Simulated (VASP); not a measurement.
BiO under changes of volume

One of the cells (20.880 Å³/atom); the others are scaled copies at fixed shape and fractional positions:

```xyz
2
Lattice="1.9789 1.1425 3.0783 -1.9789 1.1425 3.0783 0.0000 -2.2851 3.0783" Properties=species:S:1:pos:R:3 pbc="T T T"
Bi    0.0000    0.0000    0.0704
O     0.0000    0.0000    2.4691
```

The cell comes from a database or a generator and needn't be the stable form of this composition.

* Program: VASP 6.6.1
* Functional: PBEsol
* Potentials or basis: VASP PAW PBE potentials, release 64 (Bi_d, O)
* Cutoff: 520 eV
* k mesh: 8 × 8 × 8
* Occupations: fermi-dirac, width 0.05 eV
* Spin: no spin polarisation

```tsv
volume (Å³/atom)	energy over the lowest point (meV/atom)	pressure (GPa)	largest force (eV/Å)
20.045	?	?	?
20.462	2.66	1.8	0.016
20.880	0.00	0.0	0.003
21.297	1.91	-1.7	0.010
21.715	7.95	-3.2	0.022
```

Task: What does the run at 20.045 Å³/atom give?

Result: Energy over the lowest point 10.46 meV/atom; pressure 3.9 GPa; largest force 0.031 eV/Å.

Worked out: A Birch-Murnaghan fit of order 2 (a polynomial in V^(-2/3)) to the other rows has its minimum at 20.91 Å³/atom with B0 = V·E''(V) = 87 GPa at fixed shape and positions, which overstates the stiffness. It gives 10.35 meV/atom at 20.045 Å³/atom, against the run's 10.46, and -dE/dV = 4.0 GPa, against 3.9.

Energies are extrapolated to zero smearing.

Caveats: the PAW data sets were made with another functional, which shifts forces and pressure a little; an odd number of electrons without spin polarisation forces a metal; a magnetic or distorted state may lie lower.

Cost: 5 timed runs behind this (PBEsol equation of state; inputs of 2 atoms) took 20 to 22 s of wall time each (median 20 s), on one MPI rank of AMD EPYC 9R45 (Zen 5). Launch command: `mpirun -np 1 vasp_std > vasp.out`. The hosts were shared with other jobs, which can slow a run.
